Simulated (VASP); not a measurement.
**AlAs: band structure with PBE0+TS**

Crystal: AlAs.

```
As Al
1.0
     0.00000    2.83040    2.83040
     2.83040    0.00000    2.83040
     2.83040    2.83040    0.00000
As Al
1 1
Cartesian
  4.2456 4.2456 4.2456
  0.0000 0.0000 0.0000
```

```json
{
 "Program": "VASP 6.6.1",
 "Task": "band structure",
 "Functional": "PBE0",
 "Dispersion": "TS",
 "Potentials or basis": "VASP PAW PBE potentials, release 64 (As, Al)",
 "Cutoff": "520 eV",
 "k mesh": "4 × 4 × 4",
 "Occupations": "gaussian, width 0.1 eV",
 "Spin": "no spin polarisation",
 "Grid for exact exchange (PRECFOCK)": "Fast",
 "Exchange at q = 0": "truncated",
 "Further INCAR settings": "ALGO = Normal; EDIFF = 1e-06; NBANDS = 11"
}
```

```
Pressure                   : -0.2 GPa
Band gap on the k mesh     : 2.79 eV, indirect (least direct gap 3.66 eV)
Band gap along the path    : 2.79 eV, indirect (least direct gap 3.66 eV)
Hirshfeld charges          : As -0.19; Al +0.19 e
Dispersion energy per atom : -0.278 eV
```

Levels at the corners of the path, in eV from the valence-band top:
| point | band 1 | band 2 | band 3 | band 4 | band 5 | band 6 | band 7 | band 8 | band 9 |
| --- | --- | --- | --- | --- | --- | --- | --- | --- | --- |
| Γ | -13.17 | 0.00 | 0.00 | 0.00 | 3.66 | 5.87 | 5.87 | 5.87 | 10.62 |
| X | -10.91 | -6.04 | -2.41 | -2.41 | 2.79 | 3.71 | 12.42 | 12.42 | 13.84 |
| X | -10.91 | -6.04 | -2.41 | -2.41 | 2.79 | 3.71 | 12.42 | 12.42 | 13.84 |
| W | -10.86 | -5.66 | -3.48 | -3.06 | 5.82 | 7.38 | 7.44 | 7.64 | 12.67 |
| W | -10.86 | -5.66 | -3.48 | -3.06 | 5.82 | 7.38 | 7.44 | 7.64 | 12.67 |
| K | -10.93 | -5.75 | -3.76 | -2.00 | 3.65 | 6.57 | 10.06 | 10.26 | 10.60 |
| K | -10.93 | -5.75 | -3.76 | -2.00 | 3.65 | 6.57 | 10.06 | 10.26 | 10.60 |
| Γ | -13.17 | 0.00 | 0.00 | 0.00 | 3.66 | 5.87 | 5.87 | 5.87 | 10.62 |
| Γ | -13.17 | 0.00 | 0.00 | 0.00 | 3.66 | 5.87 | 5.87 | 5.87 | 10.62 |
| L | -11.55 | -6.20 | -0.92 | -0.92 | 3.64 | 6.27 | 6.27 | 9.43 | 13.12 |
| L | -11.55 | -6.20 | -0.92 | -0.92 | 3.64 | 6.27 | 6.27 | 9.43 | 13.12 |
| U | -10.93 | -5.75 | -3.76 | -2.00 | 3.65 | 6.57 | 10.06 | 10.26 | 10.60 |
| U | -10.93 | -5.75 | -3.76 | -2.00 | 3.65 | 6.57 | 10.06 | 10.26 | 10.60 |
| W | -10.86 | -5.66 | -3.48 | -3.06 | 5.82 | 7.38 | 7.44 | 7.64 | 12.67 |
| W | -10.86 | -5.66 | -3.48 | -3.06 | 5.82 | 7.38 | 7.44 | 7.64 | 12.67 |
| L | -11.55 | -6.20 | -0.92 | -0.92 | 3.64 | 6.27 | 6.27 | 9.43 | 13.12 |
| L | -11.55 | -6.20 | -0.92 | -0.92 | 3.64 | 6.27 | 6.27 | 9.43 | 13.12 |
| K | -10.93 | -5.75 | -3.76 | -2.00 | 3.65 | 6.57 | 10.06 | 10.26 | 10.60 |
| U | -10.93 | -5.75 | -3.76 | -2.00 | 3.65 | 6.57 | 10.06 | 10.26 | 10.60 |
| X | -10.91 | -6.04 | -2.41 | -2.41 | 2.79 | 3.71 | 12.42 | 12.42 | 13.84 |

Wall time 4.9 min on 1 thread of Intel(R) Xeon(R) 6975P-C (Granite Rapids), with other jobs on the host, peak memory 0.19 GiB.

Caveat: the k mesh is coarse (spacing up to 0.48 Å⁻¹), so the values aren't converged, least of all with exact exchange; the PAW data sets were made with another functional, which shifts forces and pressure a little.
